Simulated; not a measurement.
Theory: DFT PBE, scalar-relativistic, plane waves, PAW. All cells share a 420 eV cutoff and Γ-centred k meshes spaced at most about 0.3 Å⁻¹ (2π included). Spin is collinear.

Temperature and zero-point effects are left out.

Two forms of GdBr₃ were relaxed alike.

A. (parallel moments up to 6.9 μB)

```
CELL_PARAMETERS angstrom
5.36485 0.00000 0.00000
-2.68243 4.64610 0.00000
0.00000 0.00000 5.64381
ATOMIC_POSITIONS crystal
Gd 0.00000 0.00000 0.00000
Br 0.33333 0.66667 0.00000
Br 0.66667 0.33333 0.00000
Br 0.00000 0.00000 0.50000
```

B. (parallel moments up to 6.9 μB)

```
CELL_PARAMETERS angstrom
3.69206 -6.37985 0.00000
3.69206 6.37985 0.00000
-2.38470 0.00000 7.12185
ATOMIC_POSITIONS crystal
Gd 0.83347 0.16653 0.00000
Gd 0.16653 0.83347 0.00000
Br 0.79649 0.79649 0.76992
Br 0.20350 0.20350 0.23008
Br 0.57358 0.94201 0.22768
Br 0.05799 0.42642 0.77232
Br 0.42642 0.05799 0.77232
Br 0.94201 0.57358 0.22768
```

Question: Which would you expect to be lower, and how large is the difference?

Answer: B is lower, by 214 meV/atom. A has the anti-Li3N type, space group P6/mmm (No. 191), 35.2 Å³/atom and a gap of 0.64 eV on its mesh; B has space group C2/m (No. 12), 41.9 Å³/atom and a gap of 2.21 eV. Counting Br atoms around Gd (those within 1.25 times the shortest such distance or 1.15 times the sum of covalent radii, 1.27 where that leaves under three; a plus sign parts nearer from farther groups), A has Gd 2+6 and B has Gd 6. Origin: A, invented; B, reached from a Materials Project cell.

No dispersion correction is applied, so the spacing and binding between layers, chains or molecules are poorly described (C2/m), and this can change margins and order among such cells. Kohn–Sham gaps at this level usually fall short of measured ones. The 4f shell of Gd is treated without a Hubbard U, which places its levels poorly. The magnetic state reached may not be the lowest. Cells relaxed within their symmetry can be saddle points. Some types were kept out of the candidates beforehand, so the set may lack a known form.
